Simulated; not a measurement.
# AlPd: what symmetry allows forces and stress to be

```
Al Pd
1.0
     3.02087    0.00000    0.00000
     0.00000    3.02087    0.00000
     0.00000    0.00000    3.29542
Al Pd
1 1
Direct
  0.00000 0.00000 0.08195
  0.50000 0.50000 0.41805
```

All numbers below come from DFT PBE, scalar-relativistic, plane waves, PAW.

Plane waves to 420 eV, a k mesh through Γ of 12×12×12 on the computed 2-atom cell and Gaussian smearing (0.10 eV); no spin polarisation.

This distorted cell has space group P4mm, with 8 operations.

Without a calculation: in which directions can each atom feel a force?

A force must be left unchanged by every operation that keeps its atom in place, so it lies in the space that those operations leave fixed. Atoms that the group maps onto each other feel forces of one size.
| atom | site symmetry | operations at the site | equivalent to atom | allowed force (Cartesian) |
| --- | --- | --- | --- | --- |
| Al1 | 4mm | 8 | 1 | along (0.00, 0.00, 1.00) |
| Pd2 | 4mm | 8 | 2 | along (0.00, 0.00, 1.00) |

That leaves 2 independent force components of 6, tied by 1 condition that the forces sum to zero, so 1 remains. A relaxation in this cell that keeps the symmetry moves the atoms in these directions alone.

And the stress tensor?

It must be invariant under the point group, which leaves 2 independent components: yz, xz, xy vanish; xx = yy.

Do the computed values obey this?

Yes. Forces (eV/Å):
```
Al1  0.000  0.000 -2.161
Pd2  0.000  0.000  2.161
```

Stress (GPa, compression positive, xx yy zz yz xz xy): 14.17 14.17 1.47 0.00 0.00 0.00. The program imposes the same operations on density, forces and stress, so this confirms the analysis and is no independent test of the calculation.

Timing: the PBE single point behind this (2 atoms in its input) took 16 s on one thread (processor not recorded). The command was `dft run input.yaml --threads 1 --pin off --max-ram 1331MiB --backend cpu --events-out ev --progress --plain --runs-dir out`. The program was a development build.
